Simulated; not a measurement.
Space group P4_2/mmc (No. 131). a = 3.243 Å, b = 3.243 Å, c = 4.982 Å, α = 90.00°, β = 90.00°, γ = 90.00°
```csv
atom,site,symmetry,x,y,z
Zr,2c,mmm.,0.0000,0.5000,0.0000
H,2e,-4m2,0.0000,0.0000,0.7500
```

Equation of state of this ZrH structure (not necessarily the ground state), with shape and atoms relaxed at each volume where symmetry leaves them free. It has no gap at any of these volumes. Computed with DFT r2SCAN, scalar-relativistic, plane waves, PAW.

Plane waves to 500 eV, a k mesh through Γ of 14×14×8 on the computed 4-atom cell and Gaussian smearing (0.10 eV); no spin polarisation.

| V (Å³/atom) | E − E(largest V) (meV/atom) | P (GPa) |
| --- | --- | --- |
| 11.528 | 42.46 | 19.01 |
| 11.921 | 3.13 | 13.20 |
| 12.314 | -22.88 | 8.16 |
| 12.707 | -37.32 | 3.79 |
| 13.100 | -41.78 | 0.00 |
| 13.493 | -37.55 | -3.30 |
| 13.886 | -25.78 | -6.18 |
| 14.410 | 0.00 | -9.46 |

Question: Fit a third-order Birch–Murnaghan equation to E(V).

Answer: V0 = 13.10 Å³/atom, B0 = 118 GPa, B0' = 3.7.

Wall-clock times with 4 atoms in the input, where recorded: r2SCAN fixed-volume relaxation (7 runs), 66 to 94 s each; r2SCAN cell relaxation, 1.7 min. They ran on one thread of Arm Neoverse V1. Each time covers all that its run computed. The hosts were shared, so the times are rough. The program was a development build.
